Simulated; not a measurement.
Runs of the program on CsI. Symmetry: Pm-3m, No. 221, cubic system. The conventional cell has a = 4.567 Å, b = 4.567 Å, c = 4.567 Å, α = 90.00°, β = 90.00°, γ = 90.00°. Cs (site symmetry m-3m) is surrounded by 8 I at 3.95 Å. I (site symmetry m-3m) has 8 Cs at 3.95 Å as nearest neighbours.

```csv
task,level,potentials or basis,spin,fixed moment (μB),cell,k mesh,cutoff (eV),smearing,scf algorithm,optics k mesh,broadening,basis error allowed,other keys,gap on the mesh (eV),pressure (GPa)
single point,PBE-LDA,"all-electron LAPW, relativistic spinors","SOC, no magnetisation",-,volume scaled by 1.15,4 × 4 × 4,75,fermi-dirac 0.01 eV,-,-,-,0.002 eV/atom,-,(a),0.8
density of states,PBE-LDA,"all-electron LAPW, non-relativistic","collinear, random start",-,as given,6 × 6 × 6,83,cold 0.1 eV,direct_min,-,-,0.002 eV/atom,scf.algorithm = direct_min,4.20,3.3
projected density of states,rPW86-PBE+rVV10,all-electron PAW datasets made for the crystal,off,-,"atoms moved at random, drawn with an rms of 0.02 Å",6 × 6 × 6,180,gaussian 0.05 eV,-,-,-,-,-,3.58,-0.3
electrostatic potential,r2SCAN+rVV10,all-electron PAW datasets made for the crystal,off,-,volume scaled by 0.8,6 × 6 × 6,300,cold 0.05 eV,-,-,-,-,-,(b),4.9
```

Problem. Estimate the missing entries.

Solution. (a) 3.46; (b) 4.12.

Caveats: spin-orbit coupling is left out, which moves the levels of the heavy elements (some runs); relativity is left out, which matters for the heavier elements (some runs); the starting moments weren't kept (some runs); the program warned that the printed levels may be off, so bands, gaps and densities of states are rough (some runs).

A k mesh can miss the band edges, and rows without SOC leave out spin-orbit coupling on Cs, I.

The runs don't all hold the same shells in valence.

Runs at the PBE level aren't shown here.

Run times: 4 timed runs behind this (inputs of 2 atoms) took 9.4 to 25 s of wall time each, on one thread of Intel Xeon 6975P-C (Granite Rapids). Of these: PBE-LDA single point with spin-orbit coupling, 9.8 s. Launch command: `dft run input.yaml --threads 1 --pin off --max-ram 2560MiB --backend cpu --events-out ev --progress --plain --runs-dir out`. The hosts were shared, so the times are rough. The program was a development build.
